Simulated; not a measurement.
RbMgF3:

```
CELL_PARAMETERS angstrom
4.05693 0.00000 0.00000
0.00000 4.05693 0.00000
0.00000 0.00000 4.05693
ATOMIC_POSITIONS crystal
Rb 0.00000 0.00000 0.00000
Mg 0.50000 0.50000 0.50000
F 0.50000 0.50000 0.00000
F 0.50000 0.00000 0.50000
F 0.00000 0.50000 0.50000
```

The cell comes from a database or a generator and needn't be the stable form of this composition.

```yaml
Program: an electronic-structure code
Task: single point
Functional: PBE
Potentials_or_basis: built-in PAW
Cutoff: "420 eV (not typed: the program's choice for these potentials)"
k_mesh: 7 × 7 × 7
Occupations: fermi-dirac, width 0.05 eV
Spin: no spin polarisation
```

On this cell: pressure 3.9 GPa; largest force zero by symmetry; band gap on the k mesh 7.39 eV, indirect (least direct gap 7.53 eV).

The same run follows on a disturbed copy (atoms moved at random, drawn with an rms of 0.05 Å):

```
CELL_PARAMETERS angstrom
4.05693 0.00000 0.00000
0.00000 4.05693 0.00000
0.00000 0.00000 4.05693
ATOMIC_POSITIONS crystal
Rb 0.99259 0.00127 0.99575
Mg 0.50581 0.51033 0.49586
F 0.50436 0.50707 0.99020
F 0.49157 0.98582 0.49276
F 0.01641 0.49183 0.50646
```

What does the disturbed cell give?

The energy moves by +12.9 meV/atom; pressure 4.4 GPa; largest force 0.767 eV/Å; band gap on the k mesh 7.37 eV, indirect (least direct gap 7.51 eV).

Forces on the atoms (eV/Å):
```
Rb   0.145  0.014  0.025
Mg   0.082 -0.622 -0.081
F    0.069 -0.158  0.261
F    0.221  0.734 -0.018
F   -0.517  0.031 -0.187
```

Stress tensor (GPa, compression positive):
```
 4.08  0.07 -0.01
 0.07  5.16 -0.05
-0.01 -0.05  4.08
```

Caveats: odd divisions of the mesh miss points on the zone boundary, where band edges often lie, so the gap on the mesh can be too wide.

A k mesh can miss the band edges.

Cost: of two timed runs behind this (PBE single point; inputs of 5 atoms), the shorter took 1.8 s of wall time and the longer 11 s, on 2 threads of Intel Xeon at 2.7 GHz. Launch command: `dft run input.yaml --threads 2 --pin off --max-ram 5120MiB --backend cpu --events-out ev --progress --plain --runs-dir out`. The hosts were shared, so the times are rough. The program was a development build.
